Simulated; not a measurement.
# What a change of settings does to a run on Cd

The cell is COD entry 9008490, as deposited and not checked against the literature; nothing was relaxed. The listed cell was then made from it by scaling, straining or moving an atom.

First run: DFT, PBE, PAW with the program's default frozen-core files, scalar-relativistic.

Command: `dft run input.yaml --threads 1 --pin off --max-ram 2048MiB --backend cpu --events-out ev --progress --plain --runs-dir out` The run took 6 s on 1 thread of Arm Neoverse V1, on a shared host.

```yaml
crystal:
  lattice:
    - [3.0372966056, 0.0, 0.0]
    - [-1.5186483028, 2.6303760192, 0.0]
    - [0.0, 0.0, 5.7278279719]
  atoms:
    - { symbol: Cd, position: [0.3333333333, 0.6666666667, 0.25] }
    - { symbol: Cd, position: [0.6666666667, 0.3333333333, 0.75] }
kpoints:
  mp_grid: { grid: [16, 16, 7] }
scf:
  occupations: { method: fermi_dirac, width: 0.05 }
hamiltonian:
  xc: pbe
  pseudopotentials: { kind: paw }
output:
  forces: true
  stress: true
  eigenvalues: true
  efg: { contact_densities: true }
```

Result: converged; pressure -0.18 GPa; no gap on the k mesh; 6 SCF iterations.

The input is then changed:

```diff
@@ -11,4 +11,5 @@
 scf:
   occupations: { method: fermi_dirac, width: 0.05 }
+  convergence: { dr2_threshold: 0.0001 }
 hamiltonian:
   xc: pbe
@@ -19,3 +20,7 @@
   eigenvalues: true
   efg: { contact_densities: true }
+  write_density: true
+  write_potential: true
+  elf: true
+  volumetric_format: npy
```

Task: What does the second run give?

Result: It converged; energy at zero smearing 0.0 meV/atom from the first run; pressure -0.18 GPa; no gap on the k mesh; 6 SCF iterations.
